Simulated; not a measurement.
# HfPd (Pm-3m): equation of state

Aim: energy against volume of HfPd in PBE, for its equilibrium volume and stiffness.

Everything below comes from runs of the program. Logs are shortened: lines on timing, memory, paths and dates and some standing lists are left out, and cuts for length are marked.

### Step 1. Starting point

The structure is cubic, space group Pm-3m (No. 221). Conventional cell: a = 3.306 Å, b = 3.306 Å, c = 3.306 Å, α = 90.00°, β = 90.00°, γ = 90.00°. Hf (site symmetry m-3m) is surrounded by 8 Pd at 2.86 Å. Pd (site symmetry m-3m) is surrounded by 8 Hf at 2.86 Å.

The cell comes from a database or a generator and needn't be the stable form of this composition.

### Step 2. Single point, PBE, 16.98 Å³/atom (volume scaled by 0.94)

input.yaml

```yaml
crystal:
  lattice:
    - [3.2381045692, 0.0, 0.0]
    - [0.0, 3.2381045692, 0.0]
    - [0.0, 0.0, 3.2381045692]
  atoms:
    - { symbol: Hf, position: [0.0, 0.0, 0.0] }
    - { symbol: Pd, position: [0.5, 0.5, 0.5] }
hamiltonian:
  xc: pbe
  pseudopotentials: { kind: paw }
kpoints:
  mp_grid: { grid: [8, 8, 8] }
scf:
  occupations: { method: fermi_dirac, width: 0.05 }
output:
  forces: true
  stress: true
  eigenvalues: true
```

Potentials or basis: built-in PAW.

Run with:

```bash
$ dft run input.yaml --threads 2 --pin off --max-ram 5120MiB --backend cpu --events-out ev --progress --plain --runs-dir out
```

The log of the run:

```text
Warning: RAYON_NUM_THREADS=2 ignored (pool sized by the plan → 2); use --threads N
Engine: dft, aarch64-unknown-linux-gnu
Pseudopotentials: kind: paw
Pseudopotential: Hf, paw, valence charge 26, recommended cutoff 420 eV (normal), Hf.paw
Pseudopotential: Pd, paw, valence charge 18, recommended cutoff 420 eV (normal), Pd.paw
Functional definition: PBE
  parameter kappa = 0.804
  parameter beta = 0.06672455060314922
  exchange = pbe_x(kappa = kappa, mu = beta*pi^2/3)
  correlation = pbe_c(beta = beta)
Crystal: 2 atoms, lattice volume = 33.953 Å³
Basis set: ecut = 420 eV, 691 PW (Γ), exchange–correlation on 48×48×48 points (8 copies of the dense FFT grid, shifted against one another)
Bands: 27, of which v1, the nominal top of the filled ones, is band 22 counted from 1 (21 counted from 0)
Symmetry: 48 space group operations
Space group: Pm-3m (ITA 221), of the structure as read, at distance tolerance 3.2e-5 Å
k-points: 35 of 512
Non-local potential: Hf, projectors of the file, l = 0: 3, l = 1: 2, l = 2: 2, l = 3: 3
Non-local potential: Pd, projectors of the file, l = 0: 2, l = 1: 2, l = 2: 2, l = 3: 1
PAW form: soft (Blöchl's): semilocal exchange-correlation on the pseudo side does not see the compensation charge
PAW one-centre angular grid: Hf, 590 points (default); XC on 64 Gauss nodes
PAW one-centre angular grid: Pd, 590 points (default); XC on 64 Gauss nodes
Initial density: superposition of atomic densities (neutral atoms: chi_scale 0, normalization atom), corrected by the library's trained network
Initial wavefunctions: pseudopotential atomic-orbital guess
Functional: x = pbe(κ = 0.804, μ = 0.2195149727645171), c = pbe(β = 0.06672455060314922)
SCF iter   1: F=—  HF=-22695.298109 eV  |F-HF|=—  |Δ(HF+E_count)|=         —  Δρ=2.59e-3  dr2=3.29e-3  ethr=1.77e-3  ⟨swp⟩=5.6  Hψ=3701  notcnv=0
preconditioner: auto → Kerker (q_TF=auto, 2.849 Å⁻¹)  [metal: Δε(μ)=0.069 eV  Ē_g=15.323 eV  σ=0.050 eV  W_gap=0.33  n_scr=18 (ndim 8)  ℏωp=37.2 eV  f_vac=0.000  D(μ)=1.68/eV (n_scr^D=18)]
SCF iter   2: F=—  HF=-22695.298102 eV  |F-HF|=—  |Δ(HF+E_count)|=   7.61e-6  Δρ=1.29e-3  dr2=4.10e-4  ethr=7.49e-6  ⟨swp⟩=1.7  Hψ=1350  notcnv=0
SCF iter   3: F=—  HF=-22695.298051 eV  |F-HF|=—  |Δ(HF+E_count)|=   5.11e-5  Δρ=6.24e-4  dr2=1.50e-4  ethr=9.32e-7  ⟨swp⟩=2.4  Hψ=1638  notcnv=0
SCF iter   4: F=—  HF=-22695.298022 eV  |F-HF|=—  |Δ(HF+E_count)|=   2.82e-5  Δρ=1.55e-4  dr2=4.57e-6  ethr=3.41e-7  ⟨swp⟩=2.0  Hψ=1529  notcnv=0
SCF iter   5: F=—  HF=-22695.298008 eV  |F-HF|=—  |Δ(HF+E_count)|=   1.45e-5  Δρ=6.68e-5  dr2=8.03e-7  ethr=1.04e-8  ⟨swp⟩=2.9  Hψ=1747  notcnv=0
SCF iter   6: F=-22695.298008 eV  HF=-22695.298008 eV  |F-HF|=3.23e-8  |Δ(HF+E_count)|=   3.87e-7  Δρ=2.29e-5  dr2=9.48e-8  ethr=2.27e-10  ⟨swp⟩=3.5  Hψ=4321  notcnv=0
SCF 1 converged in 6 iterations: F = -22695.298008 eV  dr2 = 9.48e-8
SCF converged after 6 iterations
Free energy (F): -22695.298008 eV
Harris-Foulkes:  -22695.298008 eV  (|F-HF|=3.23e-8)
Internal energy: -22695.283148 eV  (E = F + TS)
E sigma→0 (E₀):  -22695.290578 eV
Entropy (-TS):   -0.014860 eV (-7.430 meV/atom)
Fermi energy:    22.593668 eV
--- Per-component energies (eV) ---
  E_band       = -13.985760
  E_kinetic    = 942.256353
  E_local      = -6424.952837  (includes V_loc(G=0)·N_el)
  E_nonlocal   = -1029.177359
  E_hartree    = 2943.679098
  E_xc         = -471.640884
  E_vxc        = -481.643656  (∫ρ·V_xc dr)
  E_paw        = -10677.844706  (= ΣΔE_a)
  E_vpaw       = 1092.189552  (= ΣTr[D̂ρ^β])
  E_aug_tail   = 0.000194  (compensation charges beyond the density's cutoff)
  E_ewald      = -7977.603006
  E_smearing   = -0.014860  (= −TS)
  E_closure    = 0.000000  (closes the sum)
  Σ components = -22695.298008   (vs F -22695.298008, Δ=0.00e0)
--- Forces (eV/Å), atoms counted from 1 ---
  atom   1  Hf    -0.00000000    -0.00000000     0.00000000
  atom   2  Pd     0.00000000    -0.00000000     0.00000000
  max |Σ_I F_I| component: 2.27e-28 eV/Å
--- Stress (GPa, compression-positive) ---
       15.693742       0.000000       0.000000
        0.000000      15.693742       0.000000
        0.000000       0.000000      15.693742
  P = ⅓ Tr σ = 15.6937 GPa (156.937 kbar)
--- Band table (eV; the first three rows and the last of 35) ---
  k-point 0: bands = ["-62.6712", "-39.6851", "-28.3833", "-28.3833", "-28.3833", "-8.2095", "-8.2095", "-8.2095", "10.3838", "10.3838", "10.3838", "10.3930", "10.3930", "10.3930", "10.4090", "14.3441", "16.9771", "16.9771", "19.2065", "19.2065", "19.2065", "23.4835", "23.4835", "27.5003", "27.5003", "27.5003", "30.3421"]
  k-point 1: bands = ["-62.6709", "-39.6830", "-28.3880", "-28.3827", "-28.3827", "-8.2665", "-8.2066", "-8.2066", "10.3804", "10.3852", "10.3852", "10.3869", "10.3944", "10.3944", "10.4067", "14.6697", "17.1046", "17.1754", "19.1781", "19.1781", "19.2621", "23.2392", "23.5561", "26.4732", "26.4732", "27.3673", "29.3783"]
  k-point 2: bands = ["-62.6703", "-39.6780", "-28.3993", "-28.3814", "-28.3814", "-8.4016", "-8.1994", "-8.1994", "10.3724", "10.3730", "10.3853", "10.3853", "10.4010", "10.4010", "10.4011", "15.5751", "17.4532", "17.6548", "19.1183", "19.1183", "19.4019", "22.6158", "23.4331", "25.0763", "25.0763", "27.0455", "28.0535"]
  k-point 34: bands = ["-62.6658", "-39.6392", "-28.4119", "-28.4119", "-28.4119", "-8.5034", "-8.5034", "-8.5034", "10.3770", "10.3770", "10.3770", "10.3819", "10.4096", "10.4096", "10.4096", "18.2683", "18.2683", "18.2683", "20.3362", "20.3362", "20.3362", "20.3720", "20.3720", "27.8924", "28.5632", "28.5632", "30.9366"]
```

It took 1 s on 2 threads of Arm Neoverse V1, shared host; peak memory 0.32 GiB.

What came out:

| Item | Value |
| --- | --- |
| Free energy | -22695.2980 eV |
| Pressure | 15.7 GPa |
| Band gap on the k mesh | none (metal or under the smearing width) |

### Step 3. Single point, PBE, 17.34 Å³/atom (volume scaled by 0.96)

Edit input.yaml of step 2 so:

```diff
@@ -2,5 +2,5 @@
   lattice:
-    - [3.2381045692, 0.0, 0.0]
-    - [0.0, 3.2381045692, 0.0]
-    - [0.0, 0.0, 3.2381045692]
+    - [3.2609088739, 0.0, 0.0]
+    - [0.0, 3.2609088739, 0.0]
+    - [0.0, 0.0, 3.2609088739]
   atoms:
```

Potentials or basis: built-in PAW.

Run with:

```bash
$ dft run input.yaml --threads 2 --pin off --max-ram 5120MiB --backend cpu --events-out ev --progress --plain --runs-dir out
```

Wall time 0.99 s (2 threads of Arm Neoverse V1, shared host); peak memory 0.32 GiB.

The run converged. Its results:

- Free energy: -22695.3588 eV
- Pressure: 11.3 GPa
- Band gap on the k mesh: none (metal or under the smearing width)

### Step 4. Single point, PBE, 17.70 Å³/atom (volume scaled by 0.98)

Edit input.yaml of step 3 so:

```diff
@@ -2,5 +2,5 @@
   lattice:
-    - [3.2609088739, 0.0, 0.0]
-    - [0.0, 3.2609088739, 0.0]
-    - [0.0, 0.0, 3.2609088739]
+    - [3.2833986113, 0.0, 0.0]
+    - [0.0, 3.2833986113, 0.0]
+    - [0.0, 0.0, 3.2833986113]
   atoms:
```

Run with:

```bash
$ dft run input.yaml --threads 2 --pin off --max-ram 5120MiB --backend cpu --events-out ev --progress --plain --runs-dir out
```

Run time: 1 s. Hardware: 2 threads of Arm Neoverse V1, shared host; peak memory 0.32 GiB.

Results (log left out):

| Property | Result |
| --- | --- |
| Free energy | -22695.4010 eV |
| Pressure | 7.4 GPa |
| Band gap on the k mesh | none (metal or under the smearing width) |

### Step 5. Single point, PBE, 18.06 Å³/atom

Edit input.yaml of step 4 so:

```diff
@@ -2,5 +2,5 @@
   lattice:
-    - [3.2833986113, 0.0, 0.0]
-    - [0.0, 3.2833986113, 0.0]
-    - [0.0, 0.0, 3.2833986113]
+    - [3.30558441, 0.0, 0.0]
+    - [0.0, 3.30558441, 0.0]
+    - [0.0, 0.0, 3.30558441]
   atoms:
@@ -19 +19,5 @@
   eigenvalues: true
+  write_density: true
+  write_potential: true
+  elf: true
+  volumetric_format: npy
```

Run with:

```bash
$ dft run input.yaml --threads 2 --pin off --max-ram 5120MiB --backend cpu --events-out ev --progress --plain --runs-dir out
```

Run time: 1.3 s. Hardware: 2 threads of Arm Neoverse V1, shared host; peak memory 0.33 GiB.

Results (log left out):

```yaml
Free_energy: -22695.4263 eV
Pressure: 3.9 GPa
Band_gap_on_the_k_mesh: none (metal or under the smearing width)
```

### Step 6. Single point, PBE, 18.42 Å³/atom (volume scaled by 1.02)

input.yaml

```yaml
crystal:
  lattice:
    - [3.3274763355, 0.0, 0.0]
    - [0.0, 3.3274763355, 0.0]
    - [0.0, 0.0, 3.3274763355]
  atoms:
    - { symbol: Hf, position: [0.0, 0.0, 0.0] }
    - { symbol: Pd, position: [0.5, 0.5, 0.5] }
hamiltonian:
  xc: pbe
  pseudopotentials: { kind: paw }
kpoints:
  mp_grid: { grid: [8, 8, 8] }
scf:
  occupations: { method: fermi_dirac, width: 0.05 }
output:
  forces: true
  stress: true
  eigenvalues: true
```

Potentials or basis: built-in PAW.

Run with:

```bash
$ dft run input.yaml --threads 2 --pin off --max-ram 5120MiB --backend cpu --events-out ev --progress --plain --runs-dir out
```

Run time: 1 s. Hardware: 2 threads of Arm Neoverse V1, shared host; peak memory 0.32 GiB.

Results (log left out):

```
Free energy            : -22695.4364 eV
Pressure               : 0.7 GPa
Band gap on the k mesh : none (metal or under the smearing width)
```

### Step 7. Single point, PBE, 18.78 Å³/atom (volume scaled by 1.04)

Edit input.yaml of step 6 so:

```diff
@@ -2,5 +2,5 @@
   lattice:
-    - [3.3274763355, 0.0, 0.0]
-    - [0.0, 3.3274763355, 0.0]
-    - [0.0, 0.0, 3.3274763355]
+    - [3.3490839301, 0.0, 0.0]
+    - [0.0, 3.3490839301, 0.0]
+    - [0.0, 0.0, 3.3490839301]
   atoms:
```

Run with:

```bash
$ dft run input.yaml --threads 2 --pin off --max-ram 5120MiB --backend cpu --events-out ev --progress --plain --runs-dir out
```

Run time: 1 s. Hardware: 2 threads of Arm Neoverse V1, shared host; peak memory 0.32 GiB.

Results (log left out):

```yaml
Free_energy: -22695.4329 eV
Pressure: -2.2 GPa
Band_gap_on_the_k_mesh: none (metal or under the smearing width)
```

### Step 8. Single point, PBE, 19.14 Å³/atom (volume scaled by 1.06)

Edit input.yaml of step 7 so:

```diff
@@ -2,5 +2,5 @@
   lattice:
-    - [3.3490839301, 0.0, 0.0]
-    - [0.0, 3.3490839301, 0.0]
-    - [0.0, 0.0, 3.3490839301]
+    - [3.37041625, 0.0, 0.0]
+    - [0.0, 3.37041625, 0.0]
+    - [0.0, 0.0, 3.37041625]
   atoms:
```

Run with:

```bash
$ dft run input.yaml --threads 2 --pin off --max-ram 5120MiB --backend cpu --events-out ev --progress --plain --runs-dir out
```

Wall time 1.1 s (2 threads of Arm Neoverse V1, shared host); peak memory 0.32 GiB.

It converged, with:

```
Free energy            : -22695.4170 eV
Pressure               : -4.8 GPa
Band gap on the k mesh : none (metal or under the smearing width)
```

### Step 9. Equation of state, PBE

Potentials or basis: built-in PAW.

No new run: the results of the series are fitted here.

What came out:

| Item | Value |
| --- | --- |
| Equilibrium volume | 18.50 Å³/atom |
| Bulk modulus | 152 GPa |
| Pressure derivative of the bulk modulus | 4.3 |

Energy against volume, from the lowest point:
```
volume (Å³/atom)  energy (meV/atom)
          16.976              69.21
          17.337              38.80
          17.699              17.73
          18.060               5.08
          18.421               0.00
          18.782               1.77
          19.143               9.69
```
